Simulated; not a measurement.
(111) slab cut from the bulk of HgF₂, 15 Å of vacuum:

```
CELL_PARAMETERS angstrom
3.99104 0.00000 0.00000
-1.99552 3.45634 0.00000
0.00000 0.00000 26.40535
ATOMIC_POSITIONS crystal
F 0.00000 0.00000 0.28403
Hg 0.66667 0.33333 0.31489
F 0.33333 0.66667 0.34574
F 0.66667 0.33333 0.40744
Hg 0.33333 0.66667 0.43830
F 0.00000 0.00000 0.46915
F 0.33333 0.66667 0.53085
Hg 0.00000 0.00000 0.56170
F 0.66667 0.33333 0.59256
F 0.00000 0.00000 0.65426
Hg 0.66667 0.33333 0.68511
F 0.33333 0.66667 0.71597
```

Level of theory: DFT PBE, scalar-relativistic, plane waves, PAW. Settings: cutoff 420 eV, Γ-centred mesh 9×9×1 on the computed 12-atom cell, Gaussian smearing of 0.05 eV; no spin polarisation. A dipole correction removes the field between periodic images along c.

This base run converges in 8 iterations with a largest force of 0.097 eV/Å.

Settings are then changed, some of them on purpose to poor values; changes count from the base run, and γ keeps the base's bulk energy.

Q: What happens with vacuum of 10 Å?

A: It converges in 8 iterations; ΔE at zero smearing (meV/atom) 0.0, Δγ (J/m²) 0.000, largest force (eV/Å) 0.097.

Q: What happens with k mesh 9×9×3?

A: It converges in 8 iterations; ΔE at zero smearing (meV/atom) 0.0, Δγ (J/m²) 0.000, largest force (eV/Å) 0.097.

Q: What happens with occupations fermi-dirac 0.025 eV?

A: It converges in 8 iterations; ΔE at zero smearing (meV/atom) 0.0, Δγ (J/m²) 0.000, largest force (eV/Å) 0.097.

Q: What happens with the slab 1 repeat of the bulk cell thinner?

A: It converges in 8 iterations; ΔE at zero smearing (meV/atom) +11.3, Δγ (J/m²) 0.000, largest force (eV/Å) 0.099.

Q: What happens with vacuum of 22 Å?

A: It converges in 9 iterations; ΔE at zero smearing (meV/atom) 0.0, Δγ (J/m²) 0.000, largest force (eV/Å) 0.097.

Settings at which electrons spill into the vacuum are left out.

Spin-orbit coupling is left out, which matters for the bands of heavy elements.

Wall-clock times: PBE cell relaxation (3 atoms), 6.6 s; PBE single point (8 runs, 9 to 12 atoms), 13 to 87 s each. They ran on 2 threads of Arm Neoverse V2. Launch command: `dft run input.yaml --threads 2 --pin off --max-ram 5632MiB --backend cpu --events-out ev --progress --plain --runs-dir out`. The times give a sense of scale, and aren't a controlled comparison. The hosts were shared, and the program was a development build.
